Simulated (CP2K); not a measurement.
SnSb:

```
CELL_PARAMETERS angstrom
4.89208 0.00000 0.00000
2.44604 4.23667 0.00000
2.44604 1.41222 3.99437
ATOMIC_POSITIONS crystal
Sb 0.25000 0.25000 0.25000
Sn 0.00000 0.00000 0.00000
```

Measurements of this composition are mostly on another form, of space group No. 166.

The cell isn't the ideal one: the cell as VASP's run set it.

Base run:

| Quantity | Value |
| --- | --- |
| Program | CP2K 2026.2 |
| Functional | RPBE |
| Potentials or basis | POTENTIAL_UZH Sb GTH-PBE-q5, Sn GTH-PBE-q4; TZVP-MOLOPT-PBE-GTH basis |
| Density cutoff | 6123 eV |
| k mesh | 7 × 7 × 7 |
| Occupations | gaussian, width 0.1 eV |
| Spin | no spin polarisation |

Its results: band gap on the k mesh none (metal or under the smearing width); pressure 0.5 GPa.

Question: The run is repeated on the same cell with these changes: functional from RPBE to PBEsol; occupations from gaussian, width 0.1 eV to gaussian, width 0.02 eV. What comes out?

Answer: Band gap on the k mesh none (metal or under the smearing width); pressure -0.6 GPa.

Caveats: the potentials were made for another functional, which shifts forces and pressure; the basis of atomic orbitals isn't converged, which shifts pressures, moduli and gaps.

Wall times with 2 atoms in the input: PBEsol single point, 18 s; RPBE single point, 21 s. They ran on one thread of Intel Xeon Platinum 8488C (Sapphire Rapids). Launch command: `OMP_NUM_THREADS=1 cp2k.psmp -i snsb_scf.inp -o snsb_scf.out`. This isn't a like-for-like benchmark. The hosts were shared, so the times are rough.
